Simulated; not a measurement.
ZrP2: reading a single point

```
CELL_PARAMETERS angstrom
6.48376 0.00000 0.00000
0.00000 3.50541 0.00000
0.00000 0.00000 8.72840
ATOMIC_POSITIONS crystal
Zr 0.28038 0.25000 0.16277
Zr 0.21962 0.75000 0.66277
Zr 0.78038 0.25000 0.33723
Zr 0.71962 0.75000 0.83723
P 0.90490 0.25000 0.64460
P 0.59510 0.75000 0.14460
P 0.40490 0.25000 0.85540
P 0.09510 0.75000 0.35540
P 0.89080 0.25000 0.03960
P 0.60920 0.75000 0.53960
P 0.39080 0.25000 0.46040
P 0.10920 0.75000 0.96040
```

Level: PBE, no spin polarisation; 420 eV; 5×10×4 Γ-centred mesh; fermi-dirac occupations (width 0.1 eV); the program, fixed geometry.

- Stress: The pressure is 2.3 GPa (compression positive), so with the atoms held at these fractions the cell would first expand.
- Charges: Bader charges in e: Zr +1.67, P -1.09 to -0.57. In the mean Zr gives up most and P takes most.
- Electronic structure: It is a metal, with about 1.3 states/eV a cell as the mean within 0.25 eV of the Fermi level, mostly Zr d (46 %) and P p (37 %).
- Formation energy: -1.01 eV an atom against the elements' usual phases (free molecules for gases, crystals otherwise, with no correction for O₂ or N₂), so it is bound against them; other compounds may still compete. Relaxing would lower it.

Origin: a database entry at a rescaled volume.

The run behind this (12 atoms in its input) took 2.6 min of wall time on one thread (processor not recorded). The program was a development build.
